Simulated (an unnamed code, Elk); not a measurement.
# Core levels of TePb

```xyz
2
Lattice="4.0023 0.0000 0.0000 0.0000 4.0023 0.0000 0.0000 0.0000 4.0023" Properties=species:S:1:pos:R:3 pbc="T T T"
Te    2.0011    2.0011    2.0011
Pb    0.0000    0.0000    0.0000
```

Atom numbers follow the list: Te1, Pb2.

Structure from Materials Project entry mp-20943 (possibly hypothetical), not relaxed further.

These are results of DFT, PBE, all-electron APW+lo, Dirac cores, scalar-relativistic bands (Elk 11.2.3 with local patches), not measurements.

Settings: a Γ-centred 7×7×7 k mesh, Fermi–Dirac smearing of 0.0544 eV, R·Kmax = 8 on the mean sphere radius, lmax = 10, no spin polarisation; the unnamed code's LAPW agrees with Elk's plain run of this crystal in finding no gap (where the two part, Elk's levels and gaps are left out).

Levels are Kohn–Sham eigenvalues in eV below the Fermi level. Cores are solved by the Dirac equation on point nuclei, without Breit or QED terms; the bands are scalar-relativistic. These are initial-state values: measured binding energies are usually larger (except deep s levels of the heaviest atoms), while splittings and shifts carry over better.

Pb2 (sphere radius 2.80 bohr, 80.14 e inside): 1s 87977.9, 2s 15718.5, 2p1/2 15092.5, 2p3/2 12902.5, 3s 3769.7, 3p1/2 3487.7, 3p3/2 2999.1, 3d3/2 2536.6, 3d5/2 2432.6, 4s 850.29, 4p1/2 728.31, 4p3/2 608.70, 4d3/2 410.32, 4d5/2 388.00, 4f5/2 131.22, 4f7/2 126.19, 5s 139.67, 5p1/2 98.10, 5p3/2 75.76

Q: List the core levels of Te1.

A: 1s 31601.8, 2s 4840.1, 2p1/2 4534.3, 2p3/2 4259.8, 3s 958.97, 3p1/2 833.29, 3p3/2 782.13, 3d3/2 560.52, 3d5/2 549.82, 4s 158.90, 4p1/2 115.72, 4p3/2 106.01.

Q: What are the spin–orbit splittings of the core shells of Te1?

A: 2p 274.5 eV, 3p 51.2 eV, 3d 10.7 eV, 4p 9.7 eV.

Shifts from these values (positive: deeper below the Fermi level) under changes of the run:

```
               change  Te1 1s (eV)  Te1 4p3/2 (eV)  Pb2 1s (eV)  Pb2 5p3/2 (eV)
volume scaled by 1.04        -0.04           -0.05        +0.07           +0.06
      functional AM05            ?           -0.23       -64.69               ?
volume scaled by 0.98        +0.02           +0.03        -0.04           -0.03
```

Q: Give the missing entry: row "functional AM05", column "Te1 1s (eV)".

A: -33.39.

Q: What belongs in the row "functional AM05", column "Pb2 5p3/2 (eV)"?

A: -0.08.

Wall times with 2 atoms in the input: unnamed code, 32 s, on one thread of Arm Neoverse N1 or Arm Neoverse V2 (where recorded). Time covers all that its run computed. Some hosts were shared with other jobs. The unnamed code was a development build.
